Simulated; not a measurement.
A plane-wave DFT run (scalar-relativistic PAW potentials unless the input names others): input and command.

```yaml
crystal:
  lattice:
    - [3.6438235979, 0.0, 0.0]
    - [-1.821911799, 3.1556438027, 0.0]
    - [0.0, 0.0, 7.4380263547]
  atoms:
    - { symbol: Pt, position: [0.3333333333, 0.6666666667, 0.25] }
    - { symbol: Pt, position: [0.6666666667, 0.3333333333, 0.75] }
    - { symbol: Pb, position: [0.0, 0.0, 0.0] }
    - { symbol: Pb, position: [0.0, 0.0, 0.5] }
basis:
  ecutwfc: 420
kpoints:
  mp_grid: { grid: [12, 12, 6] }
hamiltonian:
  xc: pbe
  pseudopotentials: { kind: nc }
scf:
  occupations: { method: gaussian, width: 0.1 }
  max_iter: 50
output:
  forces: true
  eigenvalues: true
  stress: true
magnetization:
  spin_polarized: true
  spin_orbit: true
```

```bash
dft run input.yaml --threads 1 --pin off --max-ram 2560MiB --backend cpu --events-out ev --progress --plain --runs-dir out
```

Question: What is wrong with this input?

Answer: The program refuses it, because of spin-orbit coupling on scalar files and without noncollinear: true (magnetization: not typed → {"spin_polarized": true, "spin_orbit": true}; hamiltonian.pseudopotentials: not typed → {"kind": "nc"}). Without those keys it is accepted.

Abridged log:
```
Error: 2 input errors — fix all and re-run
  1. inconsistent input (magnetization.spin_orbit, magnetization.noncollinear): true requires noncollinear: true — spin–orbit coupling acts on 2-spinor wavefunctions; set both flags
  2. inconsistent input (magnetization.spin_orbit, hamiltonian.pseudopotentials.kind): true requires a fully-relativistic hamiltonian.pseudopotentials.kind (nc_fr or paw_fr), or kind: all_electron without datasets and paw, which then solves Dirac's equation on LAPW. paw_fr resolves this project's PAW files (source: dft) by j as it reads them
```